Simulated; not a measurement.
The system is Re2C.

```xyz
6
Lattice="2.8558 0.0000 0.0000 -1.4279 2.4732 0.0000 0.0000 0.0000 9.8629" Properties=species:S:1:pos:R:3 pbc="T T T"
Re    0.0000    1.6488    8.7942
Re    1.4279    0.8244    3.8628
Re    1.4279    0.8244    1.0686
Re    0.0000    1.6488    6.0001
C     1.4279    0.8244    7.3971
C     0.0000    1.6488    2.4657
```

The cell is a database's computed one.

| Quantity | Value |
| --- | --- |
| Program | unnamed code |
| Task | relaxation of cell and atoms |
| Functional | PBEsol |
| Potentials or basis | built-in PAW |
| Cutoff | 420 eV (not typed: the program's choice for these potentials) |
| k mesh | 11 × 11 × 3 |
| Occupations | fermi-dirac, width 0.05 eV |
| Spin | no spin polarisation |

At the start: volume 11.61 Å³/atom.

Task: How do energy, volume and symmetry change on relaxing?

Result: It ends after 5 steps and the volume is 11.39 Å³/atom (-1.9 %); space group P6_3/mmc (No. 194, to 0.05 Å).

Step by step:
| step | energy change (eV) | largest force (eV/Å) | volume (Å³) |
| --- | --- | --- | --- |
| 1 | 0.0000 | 0.0576 | 69.66 |
| 2 | -0.0333 | 0.0814 | 68.47 |
| 3 | -0.0340 | 0.0176 | 68.36 |
| 4 | -0.0340 | 0.0000 | 68.36 |
| 5 | -0.0319 | 0.0000 | 68.36 |

Final structure:
```xyz
6
Lattice="2.8354 0.0000 0.0000 -1.4177 2.4556 0.0000 0.0000 0.0000 9.8189" Properties=species:S:1:pos:R:3 pbc="T T T"
Re    0.0000    1.6370    8.7547
Re    1.4177    0.8185    3.8453
Re    1.4177    0.8185    1.0642
Re    0.0000    1.6370    5.9737
C     1.4177    0.8185    7.3642
C     0.0000    1.6370    2.4547
```

Caveat: the plane-wave basis is chosen anew once the cell has moved, so the energies of steps on either side of that aren't comparable; the PAW data sets come from PBE, with cores solved anew for the run's functional, which leaves a small shift of forces and pressure.

Time and hardware: a run of the PBEsol cell relaxation behind this (6 atoms in its input) needed 21 s on one thread of Intel Xeon at 2.3 GHz, with a peak memory of 0.42 GiB. Command: `dft run input.yaml --threads 1 --pin off --max-ram 3584MiB --backend cpu --events-out ev --progress --plain --runs-dir out`. The host was shared, so the time is rough. The program was a development build.
